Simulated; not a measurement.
**SiO2: enthalpy against pressure**

SiO2, R32, a = 7.957 Å, c = 7.849 Å. This isn't the usual stable structure of the compound. The program: r2SCAN, PAW, 500 eV, Γ-centred 6×6×6 mesh on 9 atoms, Gaussian smearing 0.02 eV; no spin polarisation. Cell and atoms are relaxed at each pressure, and no other structure is tried, so the rows at high pressure may lie past a change of phase. y is the enthalpy over the state at zero pressure; there V0 = 15.939 Å³/atom. The pressures are the targets, met within 0.03 GPa.

```tsv
P (GPa)	y (eV/atom)
-2.0	?
0.0	0.0000
2.0	0.1955
5.0	0.4766
10.0	0.9158
20.0	1.7061
```

Problem. Fit y = c1 P + c2 P² + c3 P³ to the other rows, say what c1 and c2 mean, and predict the missing value.

Solution. Least squares on the rows shown. y = 0.099458 P − 0.00086790 P² + 8.0127×10⁻⁶ P³. Since dH/dP = V, c1 is V0: 0.099458 eV/GPa × 160.2 = 15.933 Å³ against 15.939; c2 = −V0/(2B0) gives B0 = 57 GPa, where a Birch–Murnaghan fit to the volumes of the same runs (not shown) gives 57 GPa. At P = -2.0 the fit asked for gives -0.2025 eV/atom. The run gave -0.2025 eV/atom, the same to the digits shown.

Run times: 12 of the runs behind this (inputs of 9 atoms) took 24 s to 2.2 min of wall time each (median 59 s), on 2 threads of various AMD EPYC and Arm Neoverse processors. Among them: r2SCAN cell relaxation, 24 s. The hosts were shared, and the program was a development build.
